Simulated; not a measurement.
## TiMo (Cmmm): electronic heat capacity and spin susceptibility from the density of states

Theory: DFT PBE, scalar-relativistic, plane waves, PAW.

Settings: cutoff 420 eV, Γ-centred mesh 16×16×10 on the computed 2-atom cell, Gaussian smearing of 0.10 eV; no spin polarisation.

Relaxed cell: Cmmm, a = 3.184 Å, b = 4.663 Å, c = 4.299 Å, α = 90.00°, β = 90.00°, γ = 90.00°, 2 atoms in the primitive cell. Whether it is the stable form of this composition wasn't checked.

The density of states at the Fermi level is 2.350 states/eV in the cell of 2 atoms (1 formula unit; both spins, tetrahedra on a 24×24×15 mesh).

Question: What Sommerfeld coefficient and Pauli susceptibility does this give?

Answer: Per formula unit N(E_F) = 2.350 states/eV. γ = (π²/3) k_B² N(E_F) N_A = 2.357 mJ/(mol K²) per state/eV, so γ = 5.5 mJ/(mol K²), a mole of formula units. χ_P = μ_B² N(E_F) N_A = 3.23×10⁻⁵ emu/mol per state/eV gives 7.6×10⁻⁵ emu/mol. This is the bare band result: a measured γ of the same phase is as a rule larger by a factor 1 + λ from phonons and spin fluctuations, the spin part of χ is larger by the Stoner factor, and a measured χ also holds orbital and core terms. N(E_F) at one energy is sensitive to the mesh where the density of states has sharp peaks.

Cost: 1 run of about 0.66 core-minutes, on Arm Neoverse V2 (shared hosts).